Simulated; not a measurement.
Runs of the program on Ga2O3. The typed cell holds 10 atoms: a = 5.282 Å, b = 5.069 Å, c = 5.559 Å, α = 62.66°, β = 59.82°, γ = 57.09°.

```csv
task,level,cell,cutoff (eV),points for each segment of the path,gap on the mesh (eV),pressure (GPa),relaxed volume (Å³/atom),largest force (eV/Å)
band structure,PBEsol,"all atoms moved at random, sigma 0.05 Å a component, cell strained at random, sigma 0.1",420,10,1.38,(a),-,4.79
band structure,LDA,as given,420,10,(c),-13.5,-,4.53
band structure,BLYP,as given,420,10,1.51,4.7,-,4.97
band structure,r2SCAN,"all atoms moved at random, sigma 0.05 Å a component, cell strained at random, sigma 0.1",500,10,2.04,-9.3,-,4.85
relaxation of cell and atoms,BLYP+D3(BJ),relaxed,420,-,2.56,0.0,9.97,-
relaxation of cell and atoms,PBEsol,relaxed,420,-,(b),0.0,9.71,-
```

Alike in all rows: potentials or basis built-in PAW; no spin polarisation; k mesh 7 × 7 × 6; smearing fermi-dirac 0.05 eV.

Fill in the values left out.

(a) -7.4; (b) 2.70; (c) 1.37.

Caveats: the PAW data sets come from PBE, with cores solved anew for the run's functional, which leaves a small shift of forces and pressure; forces of over 1 eV/Å show positions far from the minimum, so gaps and moduli don't describe the material at rest (some runs); the potentials were made for another functional, which shifts forces and pressure (some runs); odd divisions of the mesh miss points on the zone boundary, where band edges often lie, so the gap on the mesh can be too wide (some runs); the plane-wave basis is chosen anew once the cell has moved, so the energies of steps on either side of that aren't comparable (some runs).

A k mesh can miss the band edges, and the runs leave out spin-orbit coupling on Ga.

Not every run made on this cell is shown here.

Wall-clock times with 10 atoms in the input: PBEsol band structure, 52 s; BLYP band structure, 56 s; LDA band structure, 56 s; r2SCAN band structure, 80 s; PBEsol cell relaxation, 6.4 min; BLYP+D3(BJ) cell relaxation, 6.4 min. They ran on 4 threads of Arm Neoverse V1. Launch command: `dft run input.yaml --threads 4 --pin off --max-ram 11264MiB --backend cpu --events-out ev --progress --plain --runs-dir out`. The times give a sense of scale, and aren't a controlled comparison. The hosts were shared, and the program was a development build.
